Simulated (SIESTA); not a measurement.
## CuO (Tenorite): band structure with BLYP

CuO (Tenorite):

```
CELL_PARAMETERS angstrom
2.34185 -1.71130 0.00000
2.34185 1.71130 0.00000
-0.85003 0.00000 5.05787
ATOMIC_POSITIONS crystal
Cu 0.50000 0.00000 0.50000
Cu 0.00000 0.50000 0.00000
O 0.41840 0.58160 0.75000
O 0.58160 0.41840 0.25000
```

```
Program             : SIESTA 5.4.2
Task                : band structure
Functional          : BLYP
Potentials or basis : PseudoDojo 0.4 standard (PBE files)
Basis               : DZP (energy shift 0.003 Ry; two zetas on semicore shells)
Grid cutoff         : 800 Ry
Energy shift        : 0.003 Ry
k mesh              : 10 × 10 × 5
Occupations         : fermi-dirac, width 0.05 eV
Spin                : no spin polarisation
```

```json
{"Pressure": "13.6 GPa", "Largest force": "0.076 eV/Å", "Band gap on the k mesh": "none (metal or under the smearing width)"}
```

Forces in eV/Å, atoms in the order of the input:
```
Cu   0.000  0.000  0.000
Cu   0.000  0.000  0.000
O    0.000 -0.076  0.000
O    0.000  0.076  0.000
```

Stress tensor (GPa, compression positive):
```
14.15  0.00 -2.20
 0.00 12.65  0.00
-2.20  0.00 14.14
```

Levels at the corners of the path, in eV from the Fermi level:
| point | band 21 | band 22 | band 23 | band 24 | band 25 | band 26 | band 27 | band 28 | band 29 | band 30 |
| --- | --- | --- | --- | --- | --- | --- | --- | --- | --- | --- |
| Γ | -2.45 | -2.28 | -2.20 | -1.72 | 0.23 | 0.95 | 1.95 | 6.41 | 8.48 | 15.40 |
| Y | -2.18 | -2.18 | -1.76 | -1.22 | -0.62 | 1.08 | 3.65 | 8.34 | 8.98 | 10.49 |
| F | -1.91 | -1.88 | -1.36 | -1.33 | -0.67 | 0.18 | 4.56 | 6.61 | 9.90 | 10.29 |
| L | -1.68 | -1.68 | -1.28 | -1.28 | -0.45 | -0.45 | 5.57 | 5.57 | 10.06 | 10.06 |
| I | -1.84 | -1.84 | -1.48 | -1.48 | -0.31 | -0.31 | 6.18 | 6.18 | 10.00 | 10.00 |
| I1 | -1.84 | -1.84 | -1.48 | -1.48 | -0.31 | -0.31 | 6.18 | 6.18 | 10.00 | 10.00 |
| Z | -2.27 | -2.27 | -1.51 | -1.51 | 0.24 | 0.24 | 4.19 | 4.19 | 12.62 | 12.62 |
| F1 | -1.91 | -1.88 | -1.36 | -1.33 | -0.67 | 0.18 | 4.56 | 6.61 | 9.90 | 10.29 |
| Y | -2.18 | -2.18 | -1.76 | -1.22 | -0.62 | 1.08 | 3.65 | 8.34 | 8.98 | 10.49 |
| X1 | -2.16 | -2.06 | -1.45 | -1.32 | -1.30 | 0.91 | 5.14 | 7.61 | 8.90 | 10.36 |
| X | -2.16 | -2.06 | -1.45 | -1.32 | -1.30 | 0.91 | 5.14 | 7.61 | 8.90 | 10.36 |
| Γ | -2.45 | -2.28 | -2.20 | -1.72 | 0.23 | 0.95 | 1.95 | 6.41 | 8.48 | 15.40 |
| N | -2.11 | -1.62 | -1.51 | -1.41 | 0.00 | 0.26 | 5.18 | 6.72 | 7.31 | 11.73 |
| M | -2.31 | -2.21 | -1.76 | -1.62 | -0.09 | 0.76 | 5.41 | 7.00 | 8.59 | 9.03 |
| Γ | -2.45 | -2.28 | -2.20 | -1.72 | 0.23 | 0.95 | 1.95 | 6.41 | 8.48 | 15.40 |

Run time: 2.5 min on 1 thread of Intel(R) Xeon(R) Processor @ 2.50GHz (Skylake/Cascade Lake), with other jobs on the host, peak memory 0.33 GiB.

Caveat: short orbitals over semicore shells can move pressures by several GPa; the potentials were made for another functional, which shifts forces and pressure; the basis of atomic orbitals isn't converged, which shifts pressures, moduli and gaps; the run has no spin polarisation; semilocal functionals often make such compounds metallic where correlation or magnetic order opens a gap, which also shifts bond lengths. With open d or f shells a metallic result of BLYP can be an artefact of self-interaction; +U or a hybrid may open a gap.
